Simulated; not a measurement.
Runs of the program on Pb. Symmetry: Fm-3m, No. 225, cubic system. Conventional cell: a = 4.950 Å, b = 4.950 Å, c = 4.950 Å, α = 90.00°, β = 90.00°, γ = 90.00°. Pb (site symmetry m-3m) is surrounded by 12 Pb at 3.50 Å.

```csv
task,level,spin,cell,k mesh,cutoff (eV),points for each segment of the path,q mesh,gap on the mesh (eV),pressure (GPa),relaxed volume (Å³/atom)
relaxation of cell and atoms,PBEsol+D4,off,relaxed,9 × 9 × 9,420,-,-,-,0.0,29.16
band structure,exchange-only PBE,off,as given,9 × 9 × 9,420,14,-,none,11.5,-
relaxation of cell and atoms,revPBE+D4,off,relaxed,9 × 9 × 9,420,-,-,-,0.0,(b)
relaxation of cell and atoms,RPBE+D3(BJ),off,relaxed,9 × 9 × 9,420,-,-,none,0.0,22.91
band structure,r2SCAN,off,as given,9 × 9 × 9,500,14,-,none,(a),-
band structure,r2SCAN,"SOC, no magnetisation",as given,9 × 9 × 9,500,14,-,none,1.2,-
phonons,LDA,off,as given,8 × 8 × 8,420,8,4 × 4 × 4,none,-,-
```

Alike in all rows: potentials or basis built-in PAW; smearing fermi-dirac 0.05 eV.

Problem. Estimate the missing entries.

Solution. (a) 1.1; (b) 30.55.

Caveats: the PAW data sets come from PBE, with cores solved anew for the run's functional, which leaves a small shift of forces and pressure; the plane-wave basis is chosen anew once the cell has moved, so the energies of steps on either side of that aren't comparable (some runs); spin-orbit coupling is left out, which moves the levels of the heavy elements (some runs); the volume moved by over 15 % (some runs); the volume moved by -24 % from the deposited cell, more than functionals usually miss (some runs); pairwise dispersion overbinds metals, which lowers pressure and volume (some runs); some levels weren't fully converged (some runs).

A k mesh can miss the band edges, and rows without SOC leave out spin-orbit coupling on Pb.

A gap of «none» marks a metal or a gap under the smearing width.

Runs at the PBE level aren't shown here.

Run times: 7 timed runs behind this needed 0.61 to 12 s of wall time each (median 0.99 s), on 2 threads of AMD EPYC 9B45 (Zen 5). For example: revPBE+D4 cell relaxation, 0.61 s; PBEsol+D4 cell relaxation, 0.73 s; r2SCAN band structure, 0.99 s; RPBE+D3(BJ) cell relaxation, 1.1 s; r2SCAN band structure with spin-orbit coupling, 4 s; LDA phonon run, 12 s. Launch command: `dft run input.yaml --threads 2 --pin off --max-ram 5120MiB --backend cpu --events-out ev --progress --plain --runs-dir out`. This isn't a like-for-like benchmark. The hosts were shared, so the times are rough. The program was a development build.
